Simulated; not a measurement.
# Relaxing Ni3S4

The calculation used DFT PBE, scalar-relativistic, plane waves, PAW. Cutoff 420 eV, Γ-centred k mesh, Gaussian smearing, no spin polarisation in the final step.

The start is a database structure of Ni3S4, space group Fd-3m (No. 227).

```
CELL_PARAMETERS angstrom
0.00000 4.82500 4.82500
4.82500 0.00000 4.82500
4.82500 4.82500 0.00000
ATOMIC_POSITIONS crystal
Ni 0.75000 0.75000 0.75000
Ni 0.50000 0.50000 0.50000
Ni 0.12500 0.12500 0.12500
Ni 0.62500 0.12500 0.12500
Ni 0.12500 0.12500 0.62500
Ni 0.12500 0.62500 0.12500
S 0.87550 0.87550 0.87550
S 0.87650 0.37450 0.37450
S 0.87550 0.87550 0.37350
S 0.37450 0.87650 0.37450
S 0.37350 0.87550 0.87550
S 0.37450 0.37450 0.37450
S 0.87550 0.37350 0.87550
S 0.37450 0.37450 0.87650
```

Steps on the 4×4×4 mesh (14 atoms). 5 of 5 steps are shown, and the free energy counts from the last. Trial steps that were taken back and renewals of the plane-wave basis can be among the rows.

| step | ΔF (meV/atom) | V (Å³/atom) | P (GPa) | largest force component (eV/Å) |
| --- | --- | --- | --- | --- |
| 1 | 107.0 | 16.05 | -5.57 | 1.268 |
| 2 | 21.1 | 15.44 | -2.81 | 0.602 |
| 3 | 1.6 | 14.86 | 2.09 | 0.081 |
| 4 | -0.2 | 15.11 | -0.01 | 0.004 |
| 5 | 0.0 | 15.11 | 0.00 | 0.004 |

A final relaxation ran on a 8×8×8 mesh. The relaxed crystal, Fd-3m (No. 227):

Space group Fd-3m:1 (No. 227). a = 9.458 Å, b = 9.458 Å, c = 9.458 Å, α = 90.00°, β = 90.00°, γ = 90.00°
| atom | site | symmetry | x | y | z |
| --- | --- | --- | --- | --- | --- |
| Ni | 8a | -43m | 0.2500 | 0.2500 | 0.2500 |
| Ni | 16d | .-3m | 0.1250 | 0.6250 | 0.1250 |
| S | 32e | .3m | 0.3836 | 0.3836 | 0.3836 |

* Volume per atom: 15.11 Å³
* Density: 4.78 g/cm³
* Energy over the elements: -0.39 eV/atom
* Gap on the 8×8×8 mesh: 0 eV (a metal)

Formation energies are uncorrected and refer to the elements' standard structures at the same level.

The final run used a 8×8×8 mesh on its 14-atom cell and 0.10 eV smearing. For metals, differences of a few meV/atom aren't resolved.

Symmetry constrained the relaxation, so the result can be a saddle point.

Cost: 3 runs of about 3.3 core-minutes in all, on Intel Xeon Platinum 8375C (Ice Lake) (shared hosts).